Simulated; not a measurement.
## How far is PAW off for ScAs?

```
CELL_PARAMETERS angstrom
0.00000 2.74350 2.74350
2.74350 0.00000 2.74350
2.74350 2.74350 0.00000
ATOMIC_POSITIONS crystal
Sc 0.00000 0.00000 0.00000
As 0.50000 0.50000 0.50000
```

Atom numbers follow the list: Sc1, As2.

The cell is COD entry 9008711, as deposited and not checked against the literature; nothing was relaxed. It differs from other determinations.

Methods: DFT, PBE, PAW with the program's default frozen-core files, fully relativistic files with spin-orbit coupling; DFT, PBE, all-electron LAPW, Dirac equation with spin-orbit coupling.

For PAW: a Γ-centred 10×10×10 k mesh, Fermi–Dirac smearing of 0.08 eV, cutoff 420 eV, no spin polarisation. LAPW targets a basis error of 0.5 meV/atom. The runs share mesh, smearing and spin set-up. Plane-wave (PAW) pressures include the program's estimate of the Pulay term.

Stress and pressure are positive in compression.

Levels count from the Fermi level.

```tsv
quantity	PAW	LAPW
pressure (GPa)	-0.18	-0.18
highest filled level at U (eV)	-1.564	-1.563
lowest empty level at U (eV)	1.082	1.082
highest filled level at W (eV)	-2.445	-2.444
lowest empty level at W (eV)	2.134	2.134
highest filled level at K (eV)	-1.564	-1.563
lowest empty level at K (eV)	1.082	1.082
```

PAW's pressure differs from the LAPW value by about 0.01 GPa or less.

Of two timed runs behind this (inputs of 2 atoms), the shorter took 16 s of wall time and the longer 84 s, on one thread (processor not recorded). The program was a development build.
